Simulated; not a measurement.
## How much do the gradients of CaSiBHO5 depend on the method?

Cell: a measured structure from the Crystallography Open Database (COD), its atoms then relaxed with PBE in this cell.

Space group P2_1/c (No. 14); a = 4.8390, b = 7.6200, c = 9.6460 Å, β = 90.14°.

| site | Wyckoff | site symmetry | x | y | z |
| --- | --- | --- | --- | --- | --- |
| Ca | 4e | 1 | 0.0090 | 0.8938 | 0.6633 |
| Si | 4e | 1 | 0.5310 | 0.7331 | 0.9159 |
| B | 4e | 1 | 0.4297 | 0.5888 | 0.6592 |
| H | 4e | 1 | 0.1957 | 0.4655 | 0.4241 |
| O17 | 4e | 1 | 0.7598 | 0.5963 | 0.9638 |
| O21 | 4e | 1 | 0.3262 | 0.6981 | 0.5424 |
| O25 | 4e | 1 | 0.3222 | 0.6649 | 0.7895 |
| O29 | 4e | 1 | 0.6896 | 0.9114 | 0.8544 |
| O33 | 4e | 1 | 0.7391 | 0.5854 | 0.6631 |

One atom of each set is listed.

First run. Level of theory: DFT, PBE, plane waves and PAW, scalar-relativistic, 420 eV cutoff, Γ-centred 5×3×3 k-points, Fermi–Dirac smearing 0.02 eV.

```tsv
site	V_zz (10²¹ V/m²)	η
Ca	-2.26	0.69
Si	-3.53	0.47
B	0.15	0.57
H	3.81	0.08
O17	5.00	0.37
O21	8.52	0.58
O25	8.36	0.61
O29	8.40	0.57
O33	11.67	0.84
```

Second run. The same atoms and settings, except that the functional is r2SCAN and the cutoff is 500 eV.

Q: What does the second run give?

A: 

```
site   V_zz     η  change of V_zz
  Ca  -2.37  0.65           -0.11
  Si  -3.58  0.46           -0.05
   B   0.16  0.53           +0.01
   H   3.72  0.08           -0.09
 O17   4.90  0.35           -0.10
 O21   8.49  0.59           -0.03
 O25   8.30  0.62           -0.06
 O29   8.39  0.57           -0.01
 O33  12.07  0.83           +0.40
```

The largest change of V_zz is on O33, from 11.67 to 12.07. In per cent, |V_zz| changes by +5 on Ca, +2 on Si, -2 on H, -2 to +3 on O (all sites that start above 0.5).

The entry's hydrogen positions were far off; the other atoms hardly move on relaxation.
For the second run: The largest force is 0.5 eV/Å, so the atoms aren't at the calculated equilibrium and relaxing them would move these values.

Cost: of two timed runs behind this (inputs of 36 atoms), the shorter needed 1.8 min of wall time and the longer 3.3 min, on one thread of Intel Xeon Platinum 8488C (Sapphire Rapids). Launch command: `dft run input.yaml --threads 1 --pin off --max-ram 3072MiB --backend cpu --events-out ev --progress --plain --runs-dir out`. The hosts were shared, and the program was a development build.
